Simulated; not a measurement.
Here is a calculation.

File input.yaml:

```yaml
crystal:
  lattice:
    - [3.5098476785, 0.0, 0.0]
    - [-1.7549238393, 3.039617253, 0.0]
    - [0.0, 0.0, 6.59959885]
  atoms:
    - { symbol: Ta, position: [0.0, 0.0, 0.0] }
    - { symbol: Se, position: [0.3333333333, 0.6666666667, 0.24660727] }
    - { symbol: Se, position: [0.6666666667, 0.3333333333, 0.75339273] }
hamiltonian:
  xc: revpbe
  pseudopotentials: { kind: paw }
  dispersion: d3bj
kpoints:
  mp_grid: { grid: [9, 9, 4] }
scf:
  occupations: { method: fermi_dirac, width: 0.05 }
output:
  forces: true
  stress: true
  write_density: true
  write_potential: true
  elf: true
  volumetric_format: npy
relax:
  f_tol: 0.01
  max_steps: 40
  cell: { stress_tol: 0.05 }
```

Potentials or basis: built-in PAW.

The run is started by

```bash
$ dft run input.yaml --threads 2 --pin off --max-ram 5120MiB --backend cpu --events-out ev --progress --plain --runs-dir out
```

**Question.** Estimate the band gap on the k mesh.

**Answer.** None (metal or under the smearing width).

**Question.** Estimate the relaxed volume.

**Answer.** 20.20 Å³/atom.

**Question.** Estimate the relaxed cell.

**Answer.** a = 3.411 Å, b = 3.411 Å, c = 6.017 Å, α = 90.00°, β = 90.00°, γ = 120.00°.

**Question.** What does it give for the space group after relaxing (to 0.05 Å)?

**Answer.** P-3m1 (No. 164).

The path:
```tsv
step	energy change (eV)	largest force (eV/Å)	volume (Å³)
1	0.0000	0.3826	70.41
2	-0.1280	0.5115	61.44
3	-0.1876	0.1572	60.75
4	-0.1893	0.0723	60.34
5	-0.1899	0.0014	60.61
6	-0.1889	0.0016	60.61
```

Caveat: the plane-wave basis is chosen anew once the cell has moved, so the energies of steps on either side of that aren't comparable; the PAW data sets come from PBE, with cores solved anew for the run's functional, which leaves a small shift of forces and pressure. The run has no spin-orbit coupling, so splittings on Ta are missing.

The revPBE+D3(BJ) cell relaxation behind this (3 atoms in its input) took 13 s on 2 threads of Arm Neoverse V2, with a peak memory of 0.4 GiB. The host was shared, and the program was a development build.
